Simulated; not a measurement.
# H$_{4}$BrN: reading a single point

```yaml
crystal:
  lattice:
    - [5.83322, 0.00000, 0.00000]
    - [0.00000, 5.83322, 0.00000]
    - [0.00000, 0.00000, 4.14112]
  atoms:
    - { symbol: N, position: [0.00000, 0.00000, 0.00000] }
    - { symbol: N, position: [0.50000, 0.50000, 0.00000] }
    - { symbol: Br, position: [0.00000, 0.50000, 0.47000] }
    - { symbol: Br, position: [0.50000, 0.00000, 0.53000] }
    - { symbol: H, position: [0.00000, 0.14700, 0.14700] }
    - { symbol: H, position: [0.35300, 0.50000, 0.14700] }
    - { symbol: H, position: [0.00000, 0.85300, 0.14700] }
    - { symbol: H, position: [0.64700, 0.50000, 0.14700] }
    - { symbol: H, position: [0.50000, 0.35300, 0.85300] }
    - { symbol: H, position: [0.85300, 0.00000, 0.85300] }
    - { symbol: H, position: [0.50000, 0.64700, 0.85300] }
    - { symbol: H, position: [0.14700, 0.00000, 0.85300] }
```

Method: PBE, no spin polarisation; PAW, plane waves to 420 eV, 5×5×6 Γ-centred mesh, fermi-dirac occupations (width 0.1 eV), atoms fixed.

(1) Is it stable against the elements?

(2) Where is the largest force?

(3) Give the Bader charges.

(4) What do density and ELF say about some of the short contacts?

(5) Is there a gap, and of what kind?

Origin: a database entry at a rescaled volume.

Answers

(1) -0.53 eV an atom against the elements' usual phases (free molecules for gases, crystals otherwise, with no correction for O₂ or N₂), so it is bound against them; other compounds may still compete. Relaxing would lower it.

(2) The largest is on H6 (and as large on other atoms): 0.32 eV/Å, components (0.24, 0.00, -0.22). It makes 8° with the line to a nearest neighbour, N2 at 1.05 Å, pointing towards it.

(3) Bader charges in e: H +0.46, Br -0.74, N -1.11. In the mean H gives up most and N takes most.

(4) N–H at 1.05 Å: least valence density 2.08 e/Å³ and ELF 0.99 there, a shared, covalent-like contact. Br–H at 2.46 Å: least valence density 0.13 e/Å³ and ELF 0.14 there, a closed-shell (ionic or weak) contact. Both are smooth PAW fields, read partly inside the augmentation spheres.

(5) The gap is 4.03 eV, direct at the points sampled.

The run behind this (12 atoms in its input) took 2.1 min of wall time on one thread (processor not recorded). The program was a development build.
